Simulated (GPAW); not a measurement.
Runs of GPAW 26.7.0 on TiC. Symmetry: Fm-3m, No. 225, cubic system. The conventional cell has a = 4.331 Å, b = 4.331 Å, c = 4.331 Å, α = 90.00°, β = 90.00°, γ = 90.00°. Ti (site symmetry m-3m) is surrounded by 6 C at 2.17 Å. C (site symmetry m-3m) is surrounded by 6 Ti at 2.17 Å. The cell is a database's computed one.

```tsv
task	level	potentials or basis	cell	k mesh	cutoff (eV)	smearing	optimizer	fmax	max steps	convergence	band path	gap on the mesh (eV)	pressure (GPa)	relaxed volume (Å³/atom)
relaxation of cell and atoms	revPBE+D4	the program's PAW data sets (release 1.2.1) made for this functional, pw	relaxed	11 × 11 × 11	800	fermi-dirac 0.05 eV	BFGS	0.01 eV/Å	40	density=1e-05 forces=0.0001	-	none	0.1	9.94
band structure	PBE	GPAW PAW data sets (gpaw-data 1.2.1), pw	as given	11 × 11 × 11	800	fermi-dirac 0.05 eV	-	-	-	-	GXWKGLUWLK,UX	-	0.9	-
electron localisation function	PBEsol	PAW data sets generated in the run's folder for this functional, pw	as given	7 × 7 × 7	680	fermi-dirac 0.01 eV	-	-	-	-	-	none	-6.1	-
relaxation of cell and atoms	RPBE+D3(BJ)	the program's PAW data sets (release 1.2.1) made for this functional, pw	relaxed	11 × 11 × 11	800	fermi-dirac 0.05 eV	LBFGS	0.01 eV/Å	40	density=1e-05 forces=0.0001	-	none	0.0	(a)
```

Alike in all rows: no spin polarisation.

Q: Fill in the values left out.

A: (a) 8.92.

Caveats: the real-space grid changes only in steps as the cell moves (some runs); pairwise dispersion overbinds metals, which lowers pressure and volume (some runs); the cutoff is short for stress and forces, so pressures can be off by a GPa or more (some runs).

A k mesh can miss the band edges.

A gap of «none» marks a metal or a gap under the smearing width.

Not every run made on this cell is shown here.

Timing: 4 timed runs behind this (inputs of 2 atoms) took 9.2 s to 1.7 min of wall time each, on one thread of various AMD EPYC, Arm Neoverse and Intel Xeon processors. Among them: PBE band structure, 38 s; RPBE+D3(BJ) cell relaxation, 68 s; revPBE+D4 cell relaxation, 1.7 min. Each time covers all that its run computed. The hosts were shared with other jobs.
